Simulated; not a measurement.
## GdGa (Cmcm): majority and minority states

Geometry: a structure from the Materials Project; nothing is relaxed.

Functional, mesh and filling: PBE, 6×6×6 k mesh, Fermi–Dirac smearing of 0.05 eV. LAPW is all-electron LAPW. Site moments are integrated in spheres about the atoms. DFT+U (Dudarev's form): U = 4.0 eV on Gd f.

The run was typed so:

```yaml
crystal:
  lattice:
    - [2.1271917165, -5.5380995285, 0.0]
    - [2.1271917165, 5.5380995285, 0.0]
    - [0.0, 0.0, 4.14298222]
  atoms:
    - { symbol: Gd, position: [0.64406981, 0.35593019, 0.75], spin: 7.0 }
    - { symbol: Gd, position: [0.35593019, 0.64406981, 0.25], spin: 7.0 }
    - { symbol: Ga, position: [0.93033379, 0.06966621, 0.75] }
    - { symbol: Ga, position: [0.06966621, 0.93033379, 0.25] }
magnetization:
  spin_polarized: true
kpoints:
  mp_grid: { grid: [6, 6, 6] }
scf:
  occupations: { method: fermi_dirac, width: 0.05 }
hamiltonian:
  xc: pbe
  pseudopotentials: { kind: all_electron, lapw: { basis_error: 0.001 } }
  hubbard: { sites: [{ species: Gd, l: f, u_eff: 4 }] }
output:
  forces: true
  stress: true
  eigenvalues: true
  hubbard: { sites: [{ species: Gd, l: f }] }
  populations: true
  dos: { projected: true, de: 0.1, e_range: [-10, 8] }
```

Command: `dft run input.yaml --threads 2 --pin off --max-ram 6144MiB --backend cpu --events-out ev --progress --plain --runs-dir out`

Give the density of states by spin, smoothed by a Gaussian of 0.15 eV.


| E − E_F (eV) | majority (states/eV/cell) | minority (states/eV/cell) |
| --- | --- | --- |
| -7.00 | 29.42 | 0.58 |
| -6.75 | 22.85 | 0.45 |
| -6.50 | 1.68 | 0.37 |
| -6.25 | 0.42 | 0.34 |
| -6.00 | 0.37 | 0.34 |
| -5.75 | 0.32 | 0.31 |
| -5.50 | 0.30 | 0.29 |
| -5.25 | 0.33 | 0.29 |
| -5.00 | 0.45 | 0.29 |
| -4.75 | 0.75 | 0.39 |
| -4.50 | 0.78 | 0.71 |
| -4.25 | 0.57 | 0.72 |
| -4.00 | 0.39 | 0.53 |
| -3.75 | 0.14 | 0.39 |
| -3.50 | 0.06 | 0.19 |
| -3.25 | 0.19 | 0.03 |
| -3.00 | 0.43 | 0.03 |
| -2.75 | 0.73 | 0.18 |
| -2.50 | 0.98 | 0.44 |
| -2.25 | 1.00 | 0.71 |
| -2.00 | 0.97 | 0.98 |
| -1.75 | 1.18 | 1.04 |
| -1.50 | 1.24 | 0.97 |
| -1.25 | 1.09 | 1.21 |
| -1.00 | 2.04 | 1.23 |
| -0.75 | 2.74 | 1.27 |
| -0.50 | 2.71 | 1.90 |
| -0.25 | 2.27 | 2.37 |
| 0.00 | 1.42 | 1.84 |
| 0.25 | 1.28 | 1.23 |
| 0.50 | 1.28 | 1.00 |
| 0.75 | 1.06 | 1.38 |
| 1.00 | 0.74 | 1.90 |
| 1.25 | 0.42 | 1.67 |
| 1.50 | 0.54 | 1.34 |
| 1.75 | 0.99 | 1.26 |
| 2.00 | 1.15 | 4.08 |
| 2.25 | 1.32 | 19.32 |
| 2.50 | 1.49 | 26.50 |
| 2.75 | 1.76 | 6.09 |
| 3.00 | 2.16 | 1.48 |
| 3.25 | 2.54 | 1.52 |
| 3.50 | 2.68 | 1.64 |
| 3.75 | 2.86 | 1.86 |
| 4.00 | 2.50 | 2.12 |
| 4.25 | 1.80 | 2.48 |
| 4.50 | 1.38 | 2.46 |
Site moments (μB): Gd1 7.24, Gd2 7.24, Ga3 -0.01, Ga4 -0.01. Cell moment 15.32 μB.

Löwdin populations of d and f shells (filled inner shells left out):

```csv
shell,up,down
Gd1 5d,1.36,0.75
Gd1 4f,7.00,0.02
Gd2 5d,1.36,0.75
Gd2 4f,7.00,0.02
```

Spin–orbit coupling is left out although heavy atoms are present. With open f shells a run can end in a state that isn't the lowest. None of this fixes the real material's magnetic order: only patterns that fit the cell were computed, without spin fluctuations and on one mesh and smearing, with a functional that can overstate moments.

Timing: the run behind this (4 atoms in its input) took 2.1 min of wall time on 2 threads of Arm Neoverse V2, with a peak memory of 1.4 GiB. The host was shared, so the time is rough. The program was a development build.
